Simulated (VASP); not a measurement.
# Sr3V2O8 (R-3m) in VASP: further runs

One crystal, Sr3V2O8, is run at these levels: PBE; tasks: single point.

Everything below comes from runs of VASP 6.6.1. Logs are shortened: lines on timing, memory, paths and dates and some standing lists are left out, and cuts for length are marked.

## Step 1: The structure

It takes space group R-3m (No. 166, trigonal). The conventional cell has a = 5.689 Å, b = 5.689 Å, c = 20.180 Å, α = 90.00°, β = 90.00°, γ = 120.00°. Sr (site symmetry -3m) is surrounded by 6 O at 2.63 Å. Sr (site symmetry 3m) is surrounded by 4 O at 2.42 to 2.62 Å. Around V (site symmetry 3m) lie 4 O at 1.70 to 1.73 Å. O (site symmetry 3m) has 1 V at 1.70 Å as nearest neighbours. O (site symmetry m) has 1 V at 1.73 Å as nearest neighbours.

## Step 2: Single point, PBE (cell and atoms relaxed tightly for response)

Input file INCAR:

```
  ALGO = Fast
  EDIFF = 1E-7
  ENCUT = 520
  GGA = PE
  ISIF = 2
  ISMEAR = 0
  LASPH = True
  LCHARG = False
  LREAL = False
  LWAVE = False
  NBANDS = 64
  NELM = 100
  PREC = Accurate
  SIGMA = 0.01
```

Input file KPOINTS:

```
k-points
0
Gamma
  6 6 6
```

Input file POSCAR:

```
Sr3V2O8
1.0
    2.8443297834      1.6421745661      6.7273349875
   -2.8443297834      1.6421745661      6.7273349875
    0.0000000000     -3.2843491322      6.7273349875
Sr V O
3 2 8
Direct
    0.0000000000      0.0000000000      0.0000000000
    0.7982279273      0.7982279273      0.7982279273
    0.2017720727      0.2017720727      0.2017720727
    0.5940586981      0.5940586981      0.5940586981
    0.4059413019      0.4059413019      0.4059413019
    0.6783204612      0.6783204612      0.6783204612
    0.3216795388      0.3216795388      0.3216795388
    0.7309244312      0.2348868199      0.7309244312
    0.7309244312      0.7309244312      0.2348868199
    0.2348868199      0.7309244312      0.7309244312
    0.2690755688      0.7651131801      0.2690755688
    0.7651131801      0.2690755688      0.2690755688
    0.2690755688      0.2690755688      0.7651131801
```

Potentials or basis: VASP PAW PBE potentials, release 64 (Sr_sv, V_sv, O).

The run is started by

```console
> cat potpaw_PBE.64/Sr_sv/POTCAR potpaw_PBE.64/V_sv/POTCAR potpaw_PBE.64/O/POTCAR > POTCAR
> mpirun -np 1 vasp_std > vasp.out
```

OUTCAR:

```text
EDIFF = 1E-7
   ENCUT = 520
   GGA = PE
   ISIF = 2
   ISMEAR = 0
   LASPH = True
   LREAL = False
   NELM = 100
   PREC = Accurate

 ion  position               nearest neighbor table
   1  0.000  0.000  0.000-   9 2.63  13 2.63  10 2.63  11 2.63  12 2.63   8 2.63   6 3.29   7 3.29
                             6 3.29   6 3.29   7 3.29   7 3.29   5 3.60   4 3.60   5 3.60   4 3.60
   2  0.798  0.798  0.798-   6 2.42   9 2.62   8 2.62  10 2.62  12 2.91  11 2.91  11 2.91  12 2.91
                            13 2.91  13 2.91   5 3.49   5 3.49   5 3.49   3 3.58   3 3.58   3 3.58
   3  0.202  0.202  0.202-   7 2.42  13 2.62  12 2.62  11 2.62   8 2.91  10 2.91   8 2.91  10 2.91
                             9 2.91   9 2.91   4 3.49   4 3.49   4 3.49   2 3.58   2 3.58   2 3.58
   4  0.594  0.594  0.594-   6 1.70   9 1.73   8 1.73  10 1.73   3 3.49   3 3.49   3 3.49   1 3.60
                             1 3.60   1 3.60
   5  0.406  0.406  0.406-   7 1.70  13 1.73  12 1.73  11 1.73   2 3.49   2 3.49   2 3.49   1 3.60
                             1 3.60   1 3.60
   6  0.678  0.678  0.678-   4 1.70   2 2.42   1 3.29   1 3.29   1 3.29
   7  0.322  0.322  0.322-   5 1.70   3 2.42   1 3.29   1 3.29   1 3.29
   8  0.731  0.235  0.731-   4 1.73   2 2.62   1 2.63   3 2.91   3 2.91
   9  0.731  0.731  0.235-   4 1.73   2 2.62   1 2.63   3 2.91   3 2.91
  10  0.235  0.731  0.731-   4 1.73   2 2.62   1 2.63   3 2.91   3 2.91
  11  0.269  0.765  0.269-   5 1.73   3 2.62   1 2.63   2 2.91   2 2.91
  12  0.765  0.269  0.269-   5 1.73   3 2.62   1 2.63   2 2.91   2 2.91
  13  0.269  0.269  0.765-   5 1.73   3 2.62   1 2.63   2 2.91   2 2.91

  LATTYP: Found a trigonal (rhomboedric) cell.
 ALAT       =     7.4862530852
 COS(alpha) =     0.7112906272

  Lattice vectors:

 A1 = (   2.8443297834,   1.6421745661,   6.7273349875)
 A2 = (  -2.8443297834,   1.6421745661,   6.7273349875)
 A3 = (   0.0000000000,  -3.2843491322,   6.7273349875)

Analysis of symmetry for initial positions (statically):
=====================================================================
 Subroutine PRICEL returns:
 Original cell was already a primitive cell.

 Routine SETGRP: Setting up the symmetry group for a
 trigonal (rhombohedral) supercell.

 Subroutine GETGRP returns: Found 12 space group operations
 (whereof 12 operations were pure point group operations)
 out of a pool of 12 trial point group operations.

The static configuration has the point symmetry D_3d.

Analysis of symmetry for dynamics (positions and initial velocities):
=====================================================================
 Subroutine PRICEL returns:
 Original cell was already a primitive cell.

 Routine SETGRP: Setting up the symmetry group for a
 trigonal (rhombohedral) supercell.

 Subroutine GETGRP returns: Found 12 space group operations
 (whereof 12 operations were pure point group operations)
 out of a pool of 12 trial point group operations.

The dynamic configuration has the point symmetry D_3d.

 Subroutine INISYM returns: Found 12 space group operations
 (whereof 12 operations are pure point group operations),
 and found     1 'primitive' translations

----------------------------------------------------------------------------------------

                                     Primitive cell

  volume of cell :     188.5357

  direct lattice vectors                    reciprocal lattice vectors
     2.844329783  1.642174566  6.727334987     0.175788336  0.101491443  0.049549091
    -2.844329783  1.642174566  6.727334987    -0.175788336  0.101491443  0.049549091
     0.000000000 -3.284349132  6.727334987     0.000000000 -0.202982886  0.049549091

  length of vectors
     7.486253085  7.486253085  7.486253085     0.208942970  0.208942970  0.208942970

  position of ions in fractional coordinates (direct lattice)
     0.000000000  0.000000000  0.000000000
     0.798227927  0.798227927  0.798227927
     0.201772073  0.201772073  0.201772073
     0.594058698  0.594058698  0.594058698
     0.405941302  0.405941302  0.405941302
     0.678320461  0.678320461  0.678320461
     0.321679539  0.321679539  0.321679539
     0.730924431  0.234886820  0.730924431
     0.730924431  0.730924431  0.234886820
     0.234886820  0.730924431  0.730924431
     0.269075569  0.765113180  0.269075569
     0.765113180  0.269075569  0.269075569
     0.269075569  0.269075569  0.765113180

[... 30 lines left out ...]

  Length of vectors
     0.034823828  0.034823828  0.034823828

  Shift w.r.t. Gamma in fractional coordinates (k-lattice)
     0.000000000  0.000000000  0.000000000

 Subroutine IBZKPT returns following result:
 ===========================================

 Found     32 irreducible k-points:

 Following reciprocal coordinates:
            Coordinates               Weight
  0.000000  0.000000  0.000000      1.000000
  0.166667  0.000000  0.000000      6.000000
  0.333333  0.000000  0.000000      6.000000
  0.500000  0.000000  0.000000      3.000000
  0.166667  0.166667  0.000000      6.000000
  0.333333  0.166667 -0.000000     12.000000
[... 16 lines left out ...]
  0.500000  0.500000  0.166667      6.000000
 -0.333333  0.500000  0.166667     12.000000
 [... further k-points ...]
   k-points           NKPTS =     32   k-points in BZ     NKDIM =     32   number of bands    NBANDS=     64
   number of dos      NEDOS =    301   number of ions     NIONS =     13
   total plane-waves  NPLWV = 175616
   dimension x,y,z NGX =    56 NGY =   56 NGZ =   56
   dimension x,y,z NGXF=   112 NGYF=  112 NGZF=  112
   ions per type =               3   2   8
   NGX,Y,Z   is equivalent  to a cutoff of  12.44, 12.44, 12.44 a.u.
   NGXF,Y,Z  is equivalent  to a cutoff of  24.87, 24.87, 24.87 a.u.
 SYSTEM =  unknown system
   PREC   = accura    normal or accurate (medium, high low for compatibility)
   ISTART =      0    job   : 0-new  1-cont  2-samecut
   ICHARG =      2    charge: 1-file 2-atom 10-const
   ISPIN  =      1    spin polarized calculation?
   LNONCOLLINEAR =      F non collinear calculations
   LSORBIT =      F    spin-orbit coupling
   LASPH  =      T    aspherical Exc in radial PAW
   ENCUT  =  520.0 eV  38.22 Ry    6.18 a.u.  13.92 13.92 13.92*2*pi/ulx,y,z
   NELM   =    100;   NELMIN=  2; NELMDL= -5     # of ELM steps
   EDIFF  = 0.1E-06   stopping-criterion for ELM
   LREAL  =      F    real-space projection
   EDIFFG = 0.1E-05   stopping-criterion for IOM
   NSW    =      0    number of steps for IOM
   IBRION =     -1    ionic relax: 0-MD 1-quasi-New 2-CG
   NFREE  =      0    steps in history (QN), initial steepest desc. (CG)
   ISIF   =      2    stress and relaxation
   ISYM   =      2    0-nonsym 1-usesym 2-fastsym
   POTIM  = 0.5000    time-step for ionic-motion
   TEBEG  =    0.0;   TEEND  =   0.0 temperature during run
   PSTRESS=    0.0 pullay stress
   NELECT =     104.0000    total number of electrons
   NUPDOWN=      -1.0000    fix difference up-down
   EMIN   =  10.00;   EMAX   =-10.00  energy-range for DOS
   EFERMI =   0.00;   METHOD = LEGACY
   ISMEAR =     0;   SIGMA  =   0.01  broadening in eV -4-tet -1-fermi 0-gaus
   EFERMI_NEDOS =   21; number of points for ismear=-14 and -15
   IALGO  =     68    algorithm
   IMIX   =      4    mixing-type and parameters
     AMIX     =   0.40;   BMIX     =  1.00
     AMIX_MAG =   1.60;   BMIX_MAG =  1.00
  volume/ion in A,a.u.               =      14.50        97.87
  Fermi-wavevector in a.u.,A,eV,Ry     =   1.342625  2.537193 24.526434  1.802642
  Thomas-Fermi vector in A             =   2.470764
   LORBIT       =      0    0 simple, 1 ext, 2 COOP (PROOUT), +10 PAW based schemes
   GGA     = PE    functional components
   LHFCALC =     F    Hartree Fock is set to
   AEXX    =    0.0000 exact exchange contribution
   IVDW    =     0    specifies the selected vdW correction
   LEPSILON=     F    determine dielectric tensor
   LRPA    =     F    only Hartree local field effects (RPA)
 non-spin polarized calculation
 RMM-DIIS sequential band-by-band and
 Gauss-broadening in eV      SIGMA  =   0.01
  energy-cutoff  :      520.00
  volume of cell :      188.54
 maximum number of plane-waves:      5113
   NGX = 27   NGY = 27   NGZ = 27

 number of electron     104.0000002 magnetization

 Free energy of the ion-electron system (eV)
  ---------------------------------------------------
  ext. energy  EPLUGINS =         0.00000000
  ---------------------------------------------------
  free energy    TOTEN  =       -99.97411902 eV

  energy without entropy =      -99.97411902  energy(sigma->0) =      -99.97411902

 E-fermi :   1.5636     XC(G=0): -10.0798

 val. band max:        1.5053927312   @ k =   0.5000   0.5000   0.5000
 cond. band min:       5.0891589835   @ k =   0.5000   0.0000   0.0000
 fundamental gap:      3.5837662523
 Fermi energy:         1.5635583489

 k-point     1 :       0.0000    0.0000    0.0000
  band No.  band energies     occupation
      1     -61.8336      2.00000
      2     -61.8333      2.00000
      3     -35.8011      2.00000
      4     -35.8011      2.00000
      5     -35.8009      2.00000
      6     -35.8009      2.00000
[... 1597 lines left out ...]
     63       9.0081      0.00000
     64       9.2107      0.00000

 [... further k-points ...]

------------------------ aborting loop because EDIFF is reached ----------------------------------------

  FORCE on cell =-STRESS in cart. coord.  units (eV):
  Direction    XX          YY          ZZ          XY          YZ          ZX
  --------------------------------------------------------------------------------------
  -------------------------------------------------------------------------------------
  Total        0.7594801      0.7594801      1.1258917      0.0000000      0.0000000      0.0000000
  in kB        6.4540661      6.4540661      9.5678340      0.0000000      0.0000000      0.0000000
  external PRESSURE =       7.4919887 kB  Pullay stress =       0.0000000 kB

 VOLUME and BASIS-vectors are now :
 -----------------------------------------------------------------------------
  energy-cutoff  :      520.00
  volume of cell :      188.54
      direct lattice vectors                 reciprocal lattice vectors
     2.844329783  1.642174566  6.727334987     0.175788336  0.101491443  0.049549091
    -2.844329783  1.642174566  6.727334987    -0.175788336  0.101491443  0.049549091
     0.000000000 -3.284349132  6.727334987     0.000000000 -0.202982886  0.049549091

 POSITION                                       TOTAL-FORCE (eV/Angst)
 -----------------------------------------------------------------------------------
      0.00000      0.00000      0.00000         0.000000     -0.000000      0.000000
      0.00000      0.00000     16.10984         0.000000     -0.000000      0.013943
      0.00000      0.00000      4.07216         0.000000     -0.000000     -0.013943
      0.00000      0.00000     11.98930         0.000000     -0.000000     -0.030761
      0.00000      0.00000      8.19271         0.000000     -0.000000      0.030761
      0.00000      0.00000     13.68987         0.000000     -0.000000      0.127041
      0.00000      0.00000      6.49214         0.000000     -0.000000     -0.127041
      1.41089     -0.81458     11.41451         0.094253     -0.054417     -0.047057
      0.00000      1.62916     11.41451         0.000000      0.108834     -0.047057
     -1.41089     -0.81458     11.41451        -0.094253     -0.054417     -0.047057
     -1.41089      0.81458      8.76750        -0.094253      0.054417      0.047057
      1.41089      0.81458      8.76750         0.094253      0.054417      0.047057
      0.00000     -1.62916      8.76750         0.000000     -0.108834      0.047057
 -----------------------------------------------------------------------------------
    total drift:                               -0.000000     -0.000000      0.000000

  FREE ENERGIE OF THE ION-ELECTRON SYSTEM (eV)
  ---------------------------------------------------
  free  energy   TOTEN  =       -99.9741190165 eV

  energy  without entropy=      -99.9741190165  energy(sigma->0) =      -99.97411902
```

Run time: 23 min. Hardware: 1 thread of Intel Xeon Platinum 8488C (Sapphire Rapids), shared host; peak memory 0.61 GiB.

What came out:

| Property | Result |
| --- | --- |
| Free energy | -99.9741 eV |
| Pressure | 0.7 GPa |
| Largest force | 0.127 eV/Å |
| Band gap on the k mesh | 3.58 eV, indirect (least direct gap 3.75 eV) |

Forces on the atoms (eV/Å):
```
Sr   0.000  0.000  0.000
Sr   0.000  0.000  0.014
Sr   0.000  0.000 -0.014
V    0.000  0.000 -0.031
V    0.000  0.000  0.031
O    0.000  0.000  0.127
O    0.000  0.000 -0.127
O    0.094 -0.054 -0.047
O    0.000  0.109 -0.047
O   -0.094 -0.054 -0.047
O   -0.094  0.054  0.047
O    0.094  0.054  0.047
O    0.000 -0.109  0.047
```

Stress tensor (GPa, compression positive):
```
0.65 0.00 0.00
0.00 0.65 0.00
0.00 0.00 0.96
```

A k mesh can miss the band edges.

## Step 3: Single point, PBE

Input file INCAR:

```
SYSTEM = Sr3V2O8
ALGO = Fast
EDIFF = 1E-6
ENCUT = 520
GGA = PE
ISIF = 2
ISMEAR = 0
LASPH = .TRUE.
LCHARG = .FALSE.
LREAL = .FALSE.
LWAVE = .FALSE.
NBANDS = 64
NELM = 100
PREC = Accurate
SIGMA = 0.02
```

Input file KPOINTS:

```
k-points
0
G
  6 6 6
  0 0 0
```

Input file POSCAR:

```
Sr3V2O8
1.0
    2.8446223649      1.6423434881      6.7266784611
   -2.8446223649      1.6423434881      6.7266784611
    0.0000000000     -3.2846869762      6.7266784611
Sr V O
3 2 8
Direct
    0.0000000000      0.0000000000      0.0000000000
    0.7982281008      0.7982281008      0.7982281008
    0.2017718992      0.2017718992      0.2017718992
    0.5940523644      0.5940523644      0.5940523644
    0.4059476356      0.4059476356      0.4059476356
    0.6783234703      0.6783234703      0.6783234703
    0.3216765297      0.3216765297      0.3216765297
    0.7309189163      0.2349046191      0.7309189163
    0.7309189163      0.7309189163      0.2349046191
    0.2349046191      0.7309189163      0.7309189163
    0.2690810837      0.7650953809      0.2690810837
    0.7650953809      0.2690810837      0.2690810837
    0.2690810837      0.2690810837      0.7650953809
```

Potentials or basis: VASP PAW PBE potentials, release 64 (Sr_sv, V_sv, O).

The run is started by

```console
> cat potpaw_PBE.64/Sr_sv/POTCAR potpaw_PBE.64/V_sv/POTCAR potpaw_PBE.64/O/POTCAR > POTCAR
> mpirun -np 1 vasp_std > vasp.out
```

It took 22 min on 1 thread of Intel Xeon Platinum 8488C (Sapphire Rapids), shared host; peak memory 0.61 GiB.

It converged, with:

| Quantity | Value |
| --- | --- |
| Free energy | -99.9741 eV |
| Pressure | 0.7 GPa |
| Largest force | 0.125 eV/Å |
| Band gap on the k mesh | 3.58 eV, indirect (least direct gap 3.75 eV) |

Forces on the atoms (eV/Å):
```
Sr   0.000  0.000  0.000
Sr   0.000  0.000  0.015
Sr   0.000  0.000 -0.015
V    0.000  0.000 -0.027
V    0.000  0.000  0.027
O    0.000  0.000  0.125
O    0.000  0.000 -0.125
O    0.095 -0.055 -0.048
O    0.000  0.110 -0.048
O   -0.095 -0.055 -0.048
O   -0.095  0.055  0.048
O    0.095  0.055  0.048
O    0.000 -0.110  0.048
```

Stress tensor (GPa, compression positive):
```
0.62 0.00 0.00
0.00 0.62 0.00
0.00 0.00 0.94
```

Levels at points of the mesh, in eV from the valence-band top:
| k point | band 48 | band 49 | band 50 | band 51 | band 52 | band 53 | band 54 | band 55 | band 56 | band 57 |
| --- | --- | --- | --- | --- | --- | --- | --- | --- | --- | --- |
| (0.00, 0.00, 0.00) | -0.44 | -0.33 | -0.33 | -0.27 | -0.02 | 3.86 | 3.86 | 3.87 | 3.87 | 4.98 |
| (0.50, 0.00, 0.00) | -0.61 | -0.48 | -0.37 | -0.31 | -0.20 | 3.58 | 4.02 | 4.07 | 4.19 | 4.94 |
| (0.50, 0.50, 0.00) | -0.62 | -0.43 | -0.41 | -0.23 | -0.07 | 3.84 | 3.86 | 4.00 | 4.08 | 4.87 |
| (0.50, 0.50, 0.50) | -0.41 | -0.26 | -0.03 | 0.00 | 0.00 | 3.81 | 3.81 | 3.91 | 3.91 | 4.93 |

A k mesh can miss the band edges. PBE gaps usually lie below the measured ones, often by a third to a half.
